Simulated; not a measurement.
## K2ZrO3: what each run costs

Cell: 24 atoms, space group Pnma, a = 5.930 Å, b = 10.480 Å, c = 7.030 Å, α = 90.00°, β = 90.00°, γ = 90.00°.

All runs are DFT with the program on 1 thread of Arm Neoverse N1 (aarch64; 8 cores open to the job, memory cap 3.0 GiB, no GPU), a shared host.

(1) Rank the runs by wall time, shortest first.
A. single point, PBE, 420 eV, 4×3×4 k-points, smearing 0.02 eV
B. single point at relaxed positions, r2SCAN, 500 eV, 4×3×4 k-points, smearing 0.02 eV
C. relaxation of the ions, PBE, 420 eV, 4×3×4 k-points, smearing 0.02 eV

## Answers

(1) A (3.1 min, 1.1 GiB), B (5.2 min, 1.8 GiB), C (9.7 min, 1.2 GiB).
